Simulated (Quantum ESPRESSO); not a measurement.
## GeS2 under changes of volume

One of the cells (23.067 Å³/atom); the others are scaled copies at fixed shape and fractional positions:

```
Ge S
1.0
     3.48735    0.00000    0.00000
     0.00000    3.48735    0.00000
     0.00000    0.00000   11.38043
Ge S
2 4
Direct
  0.50000 0.50000 0.00000
  0.00000 0.00000 0.50000
  0.50000 0.00000 0.12346
  0.50000 0.00000 0.62346
  0.00000 0.50000 0.37654
  0.00000 0.50000 0.87654
```

Measurements of this composition are mostly on another form, of space group No. 14.

| Item | Value |
| --- | --- |
| Program | Quantum ESPRESSO 7.5 |
| Functional | LDA |
| Potentials or basis | GBRV 1.5 LDA |
| Cutoff | 612 eV |
| Density cutoff | 4898 eV |
| k mesh | 8 × 8 × 3 |
| Occupations | fermi-dirac, width 0.05 eV |
| Spin | no spin polarisation |

```tsv
volume (Å³/atom)	energy over the lowest point (meV/atom)	pressure (GPa)	gap on the mesh (eV)
21.683	6.41	2.8	1.19
22.145	0.79	1.0	1.09
22.606	0.00	-0.6	1.00
23.067	3.52	-2.0	0.91
23.529	?	?	?
23.990	21.64	-4.4	0.74
24.451	35.48	-5.4	0.67
```

Q: What does the run at 23.529 Å³/atom give?

A: Energy over the lowest point 10.87 meV/atom; pressure -3.2 GPa; gap on the mesh 0.82 eV.

Worked out: A Birch-Murnaghan fit of order 3 (a polynomial in V^(-2/3)) to the other rows has its minimum at 22.45 Å³/atom with B0 = V·E''(V) = 75 GPa and B' = 4.5 at fixed shape and positions, which overstates the stiffness. It gives 10.87 meV/atom at 23.529 Å³/atom, against the run's 10.87, and -dE/dV = -3.2 GPa, against -3.2. A straight line through the other rows of the gap, of slope -4.34 eV per unit of ln V, gives 0.83 eV, against the run's 0.82.

Energies are extrapolated to zero smearing.

Caveats: an odd mesh through Γ misses points on the zone boundary, where band edges often lie. Spin-orbit coupling on Ge is left out.

Run times: 7 timed runs behind this (LDA single point; inputs of 6 atoms) took 36 to 40 s of wall time each (median 38 s), on 2 MPI ranks of Intel Xeon 6975P-C (Granite Rapids). Launch command: `OMP_NUM_THREADS=1 mpirun -n 2 pw.x -nk 2 -in pw.in > pw.out`. The hosts were shared with other jobs, which can slow a run.
